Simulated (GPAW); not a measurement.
Crystal: ZrTiN2.

```
Zr Ti N
1.0
     3.15874    0.00000    0.00000
     0.00000    3.15874    0.00000
     0.00000    0.00000    4.45966
Zr Ti N
1 1 2
Direct
  0.00000 0.00000 0.00000
  0.50000 0.50000 0.50000
  0.50000 0.50000 0.00000
  0.00000 0.00000 0.50000
```

The cell comes from a database or a generator and needn't be the stable form of this composition.

Base run:

| Item | Value |
| --- | --- |
| Program | GPAW 26.7.0 |
| Functional | PBEsol |
| Potentials or basis | PAW data sets generated in the run's folder for this functional |
| Cutoff | 800 eV |
| Basis | pw |
| k mesh | 7 × 7 × 5 |
| Occupations | fermi-dirac, width 0.05 eV |
| Spin | no spin polarisation |
| Hubbard terms | Ti d U = 2 eV |

Its results: pressure -10.1 GPa.

Task: The run is repeated on the same cell with these changes: hubbard terms from Ti d U = 2 eV to Ti d U = 8 eV. What comes out?

Result: Pressure -5.8 GPa.

Caveats: U without spin polarisation on a metal has little footing.

Not every run made on this cell is shown here.

Run times: of two timed runs behind this (PBEsol+U band structure; inputs of 4 atoms), the shorter took 1.9 min of wall time and the longer 2.6 min, on one thread of Arm Neoverse V2. The hosts were shared with other jobs.
